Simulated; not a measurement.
A (010) slab of TiSi (Cmmm (No. 65)), 8 planes, outer planes Si (top) and Ti (bottom), with 16 atoms (Ti8Si8) in a surface cell of A = 15.331 Å², as cut from the bulk:

```yaml
crystal:
  lattice:
    - [3.62967, 0.00000, 0.00000]
    - [0.00000, 4.22372, 0.00000]
    - [0.00000, 0.00000, 28.34854]
  atoms:
    - { symbol: Ti, position: [0.00000, 0.05075, 0.26456] }
    - { symbol: Ti, position: [0.50000, 0.55075, 0.26456] }
    - { symbol: Si, position: [0.00000, 0.55075, 0.33183] }
    - { symbol: Si, position: [0.50000, 0.05075, 0.33183] }
    - { symbol: Ti, position: [0.50000, 0.55075, 0.39910] }
    - { symbol: Ti, position: [0.00000, 0.05075, 0.39910] }
    - { symbol: Si, position: [0.00000, 0.55075, 0.46637] }
    - { symbol: Si, position: [0.50000, 0.05075, 0.46637] }
    - { symbol: Ti, position: [0.00000, 0.05075, 0.53363] }
    - { symbol: Ti, position: [0.50000, 0.55075, 0.53363] }
    - { symbol: Si, position: [0.00000, 0.55075, 0.60090] }
    - { symbol: Si, position: [0.50000, 0.05075, 0.60090] }
    - { symbol: Ti, position: [0.50000, 0.55075, 0.66817] }
    - { symbol: Ti, position: [0.00000, 0.05075, 0.66817] }
    - { symbol: Si, position: [0.00000, 0.55075, 0.73544] }
    - { symbol: Si, position: [0.50000, 0.05075, 0.73544] }
```

Method: DFT PBE, scalar-relativistic, plane waves, PAW. Plane waves to 420 eV, a k mesh through Γ of 10×8×1 on the computed 16-atom cell and Gaussian smearing (0.10 eV); no spin polarisation. The cell repeats along c with a dipole correction in the vacuum.

Against the same 16 atoms in the bulk, the slab as cut lies 4.821 eV higher and the relaxed slab 4.709 eV higher.

**Question.** Work out the surface energy before and after relaxation.

**Answer.** The slab has two faces, so γ = (E_slab − N·E_bulk)/(2A), the mean of both. As cut: 4.821/(2 × 15.331) = 0.1572 eV/Å², and 1 eV/Å² = 16.02 J/m², so γ = 2.52 J/m². Relaxed: 4.709/(2 × 15.331) = 0.1536 eV/Å² = 2.46 J/m². Relaxation recovers 2 % of the cost of cutting.

**Question.** What is the ideal work of this cut, per area?

**Answer.** Griffith's ideal work is 2γ: 5.04 J/m² if the new faces stay rigid, 4.92 J/m² if they relax. One thickness was run, 8 planes, so γ can still shift with it.

Wall time of the runs, where recorded: PBE single point (2 runs, 8 to 16 atoms), 21 to 87 s each on 1 to 2 threads; PBE relaxation (16 atoms), 4.6 min on 2 threads; PBE cell relaxation (8 atoms), 8.4 min on one thread. They ran on Arm Neoverse V1 or Intel Xeon Platinum 8259CL (Skylake/Cascade Lake). Launch command of the longest: `dft run input.yaml --threads 1 --pin off --max-ram 2560MiB --backend cpu --events-out ev --progress --plain --runs-dir out`. The times give a sense of scale, and aren't a controlled comparison. The hosts were shared, and the program was a development build.
